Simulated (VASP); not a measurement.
# TiPd2 under changes of volume

One of the cells (16.001 Å³/atom); the others are scaled copies at fixed shape and fractional positions:

```
Pd Ti
1.0
    -1.64824    1.64824    4.41729
     1.64824   -1.64824    4.41729
     1.64824    1.64824   -4.41729
Pd Ti
2 1
Direct
  0.34314 0.34314 0.00000
  0.65687 0.65687 0.00000
  0.00000 0.00000 0.00000
```

The cell comes from a database or a generator and needn't be the stable form of this composition.

```yaml
Program: VASP 6.6.1
Functional: PBE
Potentials_or_basis: VASP PAW PBE potentials, release 64 (Pd, Ti_sv)
Cutoff: 520 eV
k_mesh: 11 × 11 × 11
Occupations: fermi-dirac, width 0.05 eV
Spin: no spin polarisation
```

```tsv
volume (Å³/atom)	energy over the lowest point (meV/atom)	pressure (GPa)	largest force (eV/Å)
14.746	?	?	?
15.059	8.07	6.0	0.087
15.373	0.00	2.2	0.027
16.001	3.95	-4.1	0.082
16.314	14.51	-6.7	0.132
16.628	29.95	-9.1	0.180
```

Question: What does the run at 14.746 Å³/atom give?

Answer: Energy over the lowest point 23.96 meV/atom; pressure 10.2 GPa; largest force 0.151 eV/Å.

Worked out: A Birch-Murnaghan fit of order 3 (a polynomial in V^(-2/3)) to the other rows has its minimum at 15.58 Å³/atom with B0 = V·E''(V) = 163 GPa and B' = 4.8 at fixed shape and positions, which overstates the stiffness. It gives 23.92 meV/atom at 14.746 Å³/atom, against the run's 23.96, and -dE/dV = 10.3 GPa, against 10.2.

Energies are extrapolated to zero smearing.

Time and hardware: 6 timed runs behind this (PBE equation of state; inputs of 3 atoms) took 92 s to 4.5 min of wall time each (median 4 min), on one MPI rank of Intel Xeon Platinum 8559C (Emerald Rapids). Launch command: `mpirun -np 1 vasp_std > vasp.out`. The hosts were shared with other jobs, which can slow a run.
